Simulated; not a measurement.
## A series in volume scale on InTe

All results are calculated. Periodic Kohn-Sham DFT of a crystal at fixed atoms, scaled to volume_scale times the given cell; pressure positive in compression, energy less spherical unpolarised free atoms, largest_vzz the field gradient of largest size among the nuclei.

The cell before it is scaled or strained (space group Fm-3m, No. 225):
```
cell vectors (Å)
   0.0000     2.8850     2.8850
   2.8850     0.0000     2.8850
   2.8850     2.8850     0.0000
atoms (fractions of the cell vectors)
In  0.00000  0.00000  0.00000
Te  0.50000  0.50000  0.50000
```

Settings of every row: method all-electron LAPW; functional PBE; relativity scalar; k mesh 10x10x10; filling fermi-dirac; smearing width 0.03 eV; basis error target 0.5 meV/atom; nucleus gaussian.

Atom start moment: 0 on all atoms.

Limits: all rows lie far from zero pressure; no spin-orbit coupling on heavy atoms.

```csv
row,volume scale,V (Å³/atom),pressure (GPa),energy less free atoms (eV/atom)
1,0.9405,22.584,28.378,-2.5918
2,0.98,23.532,22.388,-2.7416
3,1,24.013,19.719,-2.8047
4,1.02,24.493,?,?
5,1.06,25.453,13.151,-2.9509
```

Question: what pressure and energy less free atoms should row 4 give?

Worked fit of pressure. Take u = (V_r/V)^(2/3) − 1 with V_r = 23.773 Å³ an atom, which is twice the finite (Eulerian) strain; such expansions in the strain, on which the Birch-Murnaghan equation of state is built, carry the rest volume and the bulk modulus. The shown rows have u = 0.0348, 0.00682, -0.00667, -0.0445. Least squares give pressure = 21.0184 + 196.309 × u + 437.83 × u² GPa; a straight line predicts inner rows, each left out in turn, worse (root mean square 0.45 against 0.021 GPa). The rows lie off it by -0.002, 0.010, -0.009, 0.001 (root mean square 0.0068 GPa). The withheld row has u = -0.01969, so the fit gives 21.0184 + 196.309 × (-0.01969) + 437.83 × (-0.01969)² = 17.323 GPa.

The calculation gave 17.303 GPa. The fit lies 0.020 GPa (0.13 % of the column's range) above it; its largest miss of a shown row is 0.010 GPa.

Worked fit of energy less free atoms. Take u = (V_r/V)^(2/3) − 1 with V_r = 23.773 Å³ an atom, which is twice the finite (Eulerian) strain; such expansions in the strain, on which the Birch-Murnaghan equation of state is built, carry the rest volume and the bulk modulus. The shown rows have u = 0.0348, 0.00682, -0.00667, -0.0445. Least squares give energy less free atoms = −2.77423 + 4.6837 × u + 16.039 × u² eV/atom; a straight line predicts inner rows, each left out in turn, worse (root mean square 0.016 against 0.00012 eV/atom). The rows lie off it by 0.0000, -0.0001, 0.0001, 0.0000. The withheld row has u = -0.01969, so the fit gives −2.77423 + 4.6837 × (-0.01969) + 16.039 × (-0.01969)² = -2.8602 eV/atom.

The calculation gave -2.8601 eV/atom. The fit lies 0.0001 eV/atom (0.028 % of the column's range) below it, one unit of the last digit.

Timing: 5 timed runs behind this (inputs of 2 atoms) took 11 to 19 s of wall time each (median 13 s), on one thread (processor not recorded). The program was a development build.
